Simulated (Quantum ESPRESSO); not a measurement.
HfPbO3:

```
CELL_PARAMETERS angstrom
4.15548 0.00000 0.00000
0.00000 4.15548 0.00000
0.00000 0.00000 4.15548
ATOMIC_POSITIONS crystal
Pb 0.00000 0.00000 0.00000
Hf 0.50000 0.50000 0.50000
O 0.50000 0.50000 0.00000
O 0.50000 0.00000 0.50000
O 0.00000 0.50000 0.50000
```

The cell comes from a database or a generator and needn't be the stable form of this composition.

Base run:

| Property | Result |
| --- | --- |
| Program | Quantum ESPRESSO 7.5 |
| Functional | PBEsol |
| Potentials or basis | GBRV 1.5 PBEsol |
| Cutoff | 612 eV |
| Density cutoff | 4898 eV |
| k mesh | 7 × 7 × 7 |
| Occupations | fermi-dirac, width 0.05 eV |
| Spin | no spin polarisation |

Its results: band gap on the k mesh 2.62 eV, indirect (least direct gap 2.76 eV); pressure -5.3 GPa.

Problem. The run is repeated on the same cell with these changes: functional from PBEsol to LDA; potentials or basis from GBRV 1.5 PBEsol to GBRV 1.5 LDA. What comes out?

Solution. Band gap on the k mesh 2.59 eV, indirect (least direct gap 2.75 eV); pressure -9.6 GPa.

Caveats: some levels on the path didn't converge; spin-orbit coupling is left out, which as a rule narrows the gap of such compounds by several tenths of an eV; the mesh misses the band edges, which the band path finds closer together.

Wall times with 5 atoms in the input: PBEsol band structure, 2.5 min; LDA band structure, 2.6 min. They ran on 2 MPI ranks of Intel Xeon Platinum 8259CL (Skylake/Cascade Lake). The times give a sense of scale, and aren't a controlled comparison. The hosts were shared with other jobs.
